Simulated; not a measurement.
The system is LaNi2Ge2.

```
CELL_PARAMETERS angstrom
-2.09217 2.09217 4.94078
2.09217 -2.09217 4.94078
2.09217 2.09217 -4.94078
ATOMIC_POSITIONS crystal
La 0.00000 0.00000 0.00000
Ge 0.36339 0.36339 0.00000
Ge 0.63661 0.63661 0.00000
Ni 0.75000 0.25000 0.50000
Ni 0.25000 0.75000 0.50000
```

The cell is a database's computed one.

* Program: an electronic-structure code
* Task: relaxation of cell and atoms
* Functional: PBEsol
* Potentials or basis: built-in PAW
* Cutoff: 420 eV (not typed: the program's choice for these potentials)
* k mesh: 9 × 9 × 9
* Occupations: fermi-dirac, width 0.05 eV
* Spin: collinear spin, ferromagnetic start
* Starting moments: [0.0, 0.0, 0.0, 1.0, 1.0] μB

At the start: volume 17.30 Å³/atom.

Task: Where does the relaxation end?

Result: It ends after 5 steps and the volume is 16.88 Å³/atom (-2.4 %); space group I4/mmm (No. 139, to 0.05 Å); moment 0.00 μB per cell.

The path:
```
step  energy change (eV)  largest force (eV/Å)  volume (Å³)
   1              0.0000                0.0676        86.51
   2             -0.0181                0.0432        83.97
   3             -0.0191                0.0071        84.46
   4             -0.0191                0.0079        84.40
   5             -0.0187                0.0079        84.40
```

Final structure:
```
La Ge Ni
1.0
    -2.07657    2.07657    4.89331
     2.07657   -2.07657    4.89331
     2.07657    2.07657   -4.89331
La Ge Ni
1 2 2
Direct
  0.00000 0.00000 0.00000
  0.36523 0.36523 0.00000
  0.63477 0.63477 0.00000
  0.75000 0.25000 0.50000
  0.25000 0.75000 0.50000
```

Caveat: the plane-wave basis is chosen anew once the cell has moved, so the energies of steps on either side of that aren't comparable; the PAW data sets come from PBE, with cores solved anew for the run's functional, which leaves a small shift of forces and pressure; the starting moments weren't kept.

Run time: the PBEsol cell relaxation behind this (5 atoms in its input) needed 2.2 min on 2 threads of Arm Neoverse V2, with a peak memory of 0.76 GiB. The command was `dft run input.yaml --threads 2 --pin off --max-ram 5632MiB --backend cpu --events-out ev --progress --plain --runs-dir out`. The host was shared with other jobs. The program was a development build.
